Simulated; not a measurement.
**CaHg (Pm-3m), elastic constants by finite strains: input and output**

Method: r²SCAN, all-electron LAPW, scalar-relativistic.

Cell and atoms were relaxed beforehand by PAW with this functional.

The structure is one entry of a database and needn't be the stable phase.

Command:

```sh
dft run input.yaml --threads 1 --pin off --max-ram 2560MiB --backend cpu --events-out ev --progress --plain --runs-dir out
```

Input file:

```yaml
crystal:
  lattice:
    - [3.75465468, 0.0, 0.0]
    - [0.0, 3.75465468, 0.0]
    - [0.0, 0.0, 3.75465468]
  atoms:
    - { symbol: Ca, position: [0.0, 0.0, 0.0] }
    - { symbol: Hg, position: [0.5, 0.5, 0.5] }
kpoints:
  mp_grid: { grid: [12, 12, 12] }
scf:
  occupations: { method: fermi_dirac, width: 0.08 }
hamiltonian:
  xc: r2scan
  pseudopotentials: { kind: all_electron, lapw: { basis_error: 0.001 } }
elastic:
  mode: relaxed_ion
  stencil: four_point
  amplitude: 0.003
```

Output:

```
Warning: RAYON_NUM_THREADS=1 ignored (pool sized by the plan → 1); use --threads N
LAPW: plane waves up to 6.715 Å⁻¹, error target 1.0e-3 eV per atom; small_component_spin mean_spin; Ca in spheres of 1.467 Å, 10 of its electrons in bands, Dirac shells []; Hg in spheres of 1.687 Å, 34 of its electrons in bands, ...
Engine: dft, aarch64-unknown-linux-gnu
Pseudopotentials: kind: all_electron
Pseudopotential: Ca, LAPW, valence charge 10, lapw/all_electron/scalar/gaussian/Ca, Koelling and Harmon's equation, gaussian nucleus
Pseudopotential: Hg, LAPW, valence charge 34, lapw/all_electron/scalar/gaussian/Hg, Koelling and Harmon's equation, gaussian nucleus
Functional definition: r2SCAN
  parameter k0 = 0.174
  parameter k1 = 0.065
  parameter a1 = 4.9479
  exchange = r2scan_x(k0 = k0, k1 = k1, a1 = a1)
  correlation = r2scan_c
Crystal: 2 atoms, lattice volume = 52.931 Å³
Basis set: ecut = 171.7839690044896 eV, 257 PW (Γ), exchange–correlation at level 3
Bands: 27, of which v1, the nominal top of the filled ones, is band 22 counted from 1 (21 counted from 0)
Symmetry: 48 space group operations
Space group: Pm-3m (ITA 221), of the structure as read, at distance tolerance 3.8e-5 Å
[... 219 lines left out ...]
  strain η (Voigt 11):  stress-route row diagonal C_11 = 58.84 GPa, energy-path curvature d²(F+E_count)/dδ²/Ω₀ = 58.84 GPa
    cells at ±δ against ±2δ: C11 58.87 and 58.98 GPa, apart by 0.19 % of the column's largest entry
         δ    σ_11 (GPa)             F (eV)   n_scf  n_hpsi   n_pw
    -6.000e-3      -0.3846     -552413.6281498      13  253761    286   relax 0 steps, max|allowed force component| 5.92e-31 eV/Å
    -3.000e-3      -0.1986     -552413.6284383      12  239767    286   relax 0 steps, max|allowed force component| 1.97e-31 eV/Å
     3.000e-3       0.1546     -552413.6284781      11  223714    286   relax 0 steps, max|allowed force component| 2.47e-32 eV/Å
     6.000e-3       0.3232     -552413.6282409      13  253672    286   relax 0 steps, max|allowed force component| 2.47e-31 eV/Å
  strain η (Voigt 23):  stress-route row diagonal C_44 = 30.05 GPa, energy-path curvature d²(F+E_count)/dδ²/Ω₀ = 30.06 GPa
    cells at ±δ against ±2δ: C44 30.05 and 30.06 GPa, apart by 0.04 % of the column's largest entry
         δ    σ_23 (GPa)             F (eV)   n_scf  n_hpsi   n_pw
    -6.000e-3      -0.1804     -552413.6283669      11  347931    286   relax 0 steps, max|allowed force component| 4.19e-31 eV/Å
    -3.000e-3      -0.0902     -552413.6285010      10  324307    286   relax 0 steps, max|allowed force component| 9.86e-32 eV/Å
     3.000e-3       0.0902     -552413.6285010      10  324153    286   relax 0 steps, max|allowed force component| 1.97e-31 eV/Å
     6.000e-3       0.1804     -552413.6283669      11  348140    286   relax 0 steps, max|allowed force component| 2.47e-31 eV/Å
```

The calculation finished and met its thresholds.

### Strained cells

Elastic constants of a crystal by Kohn-Sham DFT: slopes of the stress over finite engineering strains of the given cell, Voigt indices, Cartesian axes as in the input; stress of each strained cell less that at rest, tension positive.

| strain component | strain | stress xx (GPa) | stress yy (GPa) | stress zz (GPa) | stress yz (GPa) | stress xz (GPa) | stress xy (GPa) | relaxation steps |
| --- | --- | --- | --- | --- | --- | --- | --- | --- |
| xx | -0.006 | -0.3655 | -0.1996 | -0.1996 | 0 | 0 | 0 | 0 |
| xx | -0.003 | -0.1795 | -0.0995 | -0.0995 | 0 | 0 | 0 | 0 |
| xx | 0.003 | 0.1737 | 0.0986 | 0.0986 | 0 | 0 | 0 | 0 |
| xx | 0.006 | 0.3423 | 0.1961 | 0.1961 | 0 | 0 | 0 | 0 |
| yz | -0.006 | -0.0022 | -0.0017 | -0.0017 | -0.1804 | 0 | 0 | 0 |
| yz | -0.003 | -0.0006 | -0.0004 | -0.0004 | -0.0902 | 0 | 0 | 0 |
| yz | 0.003 | -0.0006 | -0.0004 | -0.0004 | 0.0901 | 0 | 0 | 0 |
| yz | 0.006 | -0.0022 | -0.0017 | -0.0017 | 0.1804 | 0 | 0 | 0 |

Elastic constants:

- Pressure at rest: 0.019 GPa
- Least elastic eigenvalue: 25.82 GPa
- Elastically stable: yes

| index | elastic (GPa) |
| --- | --- |
| 11 | 58.84 |
| 12 | 33.02 |
| 44 | 30.05 |

**Elastic moduli**

Hill averages of a grain aggregate, Debye temperature from the mean sound speed over directions.

- Bulk modulus: 41.62 GPa
- Shear modulus: 21.41 GPa
- Young modulus: 54.83 GPa
- Poisson ratio: 0.2805
- Bulk over shear modulus: 1.944
- Elastic anisotropy index: 0.9086
- Least young modulus: 35.1 GPa
- Largest young modulus: 72.66 GPa
- Longitudinal sound speed: 3049 m/s
- Transverse sound speed: 1684 m/s
- Elastic debye temperature: 185.1 K
- Linear compressibility (x, y, z): 8.008, 8.008, 8.008 1/TPa
- Zener ratio: 2.327
- Cauchy pressure: 2.97 GPa

Limits of these numbers: responses of metals move with mesh and smearing; no spin-orbit coupling on heavy atoms.

It took 8.3 min on 1 thread of Arm Neoverse V2 (shared host), peak memory 1 GiB.
